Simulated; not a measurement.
**CaMgAsO4F: O-17 NMR of the central transition**

Cell: a computed structure from the Materials Project (it need not be an observed phase), taken as it stands.

```cif
data_CaMgAsO4F
_symmetry_space_group_name_H-M 'C2/c'
_symmetry_Int_Tables_number 15
_cell_length_a 6.8070
_cell_length_b 9.0580
_cell_length_c 7.2061
_cell_angle_alpha 90.000
_cell_angle_beta 113.560
_cell_angle_gamma 90.000
loop_
_atom_site_label
_atom_site_type_symbol
_atom_site_symmetry_multiplicity
_atom_site_Wyckoff_symbol
_atom_site_fract_x
_atom_site_fract_y
_atom_site_fract_z
Ca Ca 4 e 0.5000 0.1683 0.2500
Mg Mg 4 a 0.0000 0.0000 0.0000
As As 4 e 0.5000 0.8218 0.2500
O7 O 8 f 0.3207 0.9402 0.0783
O9 O 8 f 0.3870 0.2849 0.8803
F F 4 e 0.5000 0.4183 0.2500
```

One atom of each set is listed; the run and its k-mesh use a cell of 16 atoms with edges of 5.67, 5.67, 7.21 Å.

Method: Kohn–Sham DFT, r2SCAN, plane waves and PAW, scalar-relativistic, 500 eV cutoff, Γ-centred 4×4×3 k-points, Fermi–Dirac smearing 0.02 eV.

O-17 has I = 5/2 and Q = -25.58 mb (Pyykkö 2018); at 16.4 T its Larmor frequency is ν₀ = 94.7 MHz. Only the quadrupole interaction is simulated: positions count from each site's isotropic chemical shift, and J coupling is left out, as are shift anisotropy and dipolar coupling, which fast spinning averages.

Q: Give C_Q, η, the quadrupolar product P_Q = |C_Q|(1 + η²/3)^½, the second-order isotropic shift and the breadth of the pattern (fast magic-angle spinning) for each O site.

A: 

| site | first shell | C_Q (MHz) | η | P_Q (MHz) | δ_QIS (ppm) | breadth (kHz) |
| --- | --- | --- | --- | --- | --- | --- |
| O7 | 1 As at 1.72 Å, 1 Mg at 2.10 Å, angle 136°; also 2 Ca at 2.47–3.22 Å | -8.12 | 0.04 | 8.13 | -44.2 | 9.07 |
| O9 | 1 As at 1.73 Å, 1 Mg at 2.14 Å; also 2 Ca at 2.45–2.68 Å | -8.27 | 0.04 | 8.27 | -45.8 | 9.43 |

δ_QIS = −(ν_Q²/30ν₀²)[I(I+1) − 3/4](1 + η²/3) × 10⁶ ppm with ν_Q = 3|C_Q|/[2I(2I−1)]; it falls as 1/B₀² in ppm, and the breadth as 1/B₀ in kHz.

At O7 and O9 V_zz points along the shorter of its two bonds, to As (within 4°) in each case.

At this cell the r2SCAN pressure is -7 GPa, so with r2SCAN the cell would shrink if it were relaxed. The entry's cell may itself be off. The largest force is 0.9 eV/Å, so the atoms aren't at the calculated equilibrium and relaxing them would move these values.

The run took 58 s of wall time (58 s of CPU time) and 1.2 GiB at its peak, on 1 thread of Intel Xeon Platinum 8488C (Sapphire Rapids) (x86_64; 64 cores open to the job, memory cap 2.5 GiB, no GPU), a shared host with a load of 0.6 a core.
